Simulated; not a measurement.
## VIr: one input, then a changed one

Structure from Materials Project entry mp-1281 (possibly hypothetical), not relaxed further. The listed cell was then made from it by scaling, straining or moving an atom.

First run: DFT, r2SCAN, PAW with the program's default frozen-core files, scalar-relativistic.

Command: `dft run input.yaml --threads 1 --pin off --max-ram 2048MiB --backend cpu --events-out ev --progress --plain --runs-dir out` The run took 13 s on 1 thread of Arm Neoverse V1, with other jobs on the host.

```yaml
crystal:
  lattice:
    - [2.7239174862, 0.0, 0.0]
    - [0.0, 2.7239174862, 0.0]
    - [0.0, 0.0, 3.6022009874]
  atoms:
    - { symbol: V, position: [0.5, 0.5, 0.5] }
    - { symbol: Ir, position: [0.0, 0.0, 0.0] }
kpoints:
  mp_grid: { grid: [13, 13, 10] }
scf:
  occupations: { method: fermi_dirac, width: 0.05 }
hamiltonian:
  xc: r2scan
  pseudopotentials: { kind: paw }
output:
  forces: true
  stress: true
  eigenvalues: true
  efg: { contact_densities: true }
```

Result: converged; pressure 6.58 GPa; no gap on the k mesh; 8 SCF iterations.

No spin–orbit coupling, which matters for the heavy atoms here.

The input is then changed:

```diff
@@ -19,3 +19,5 @@
   eigenvalues: true
   efg: { contact_densities: true }
+basis:
+  ecutwfc: "22.0 Ry"
```

Q: Predict the outcome of the changed run.

A: It converged; energy at zero smearing +175.7 meV/atom from the first run; pressure 5.94 GPa; no gap on the k mesh; 9 SCF iterations.
